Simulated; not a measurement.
## TiNi: strain energy, fitted

TiNi, Pm-3m, a = 2.971 Å. The structure is a COD entry; whether it is the stable form wasn't checked. The program: PBEsol, PAW, 420 eV, Γ-centred 18×18×18 mesh on 2 atoms, Gaussian smearing 0.10 eV; no spin polarisation. Series: equal strain along all axes, cell held, atoms fixed by symmetry; x is the strain in per cent. y is the free energy over the unstrained cell, V0 = 13.111 Å³/atom.

```
x (%) y (meV/atom)
 -4.5             ?
 -3.0         63.25
 -1.5         14.80
  0.0          0.00
  1.5         14.37
  3.0         53.90
  4.5        115.04
```

Fit y = c2 x² + c3 x³ to the other rows, turn c2 into a modulus, and predict the missing energy.

Least squares on the rows shown. y = 6.4924 x² − 0.17898 x³. In eV per unit strain² c2 is 64.92; the stiffness is B for this strain (E = 9/2 B V0 ε², shape held): 2 × 64.92 × 160.2 / (9 × 13.111) = 176 GPa. The unstrained cell keeps some stress along the strain, worth a slope of 0.33 meV/atom per %, which the form leaves out. At x = -4.5 the fit asked for gives 147.78 meV/atom. The run gave 150.43 meV/atom, so the fit is 2.65 meV/atom too low, 1.8 % of the span of the series, against an rms of 0.29 meV/atom on the fitted rows. The row lies outside the fitted range. With a term in x⁴ added, a fit to the same known rows predicts 146.47 meV/atom, further off still.

Spin polarisation was left out, and a magnetic state may lie lower.

Timing: 7 of the runs behind this (PBEsol single point; inputs of 2 atoms) took 2.6 to 4.3 s of wall time each (median 3.2 s), on one thread of Arm Neoverse V2 or Intel Xeon 6975P-C (Granite Rapids). Launch command: `dft run input.yaml --threads 1 --pin off --max-ram 2560MiB --backend cpu --events-out ev --progress --plain --runs-dir out`. The hosts were shared with other jobs. The program was a development build.
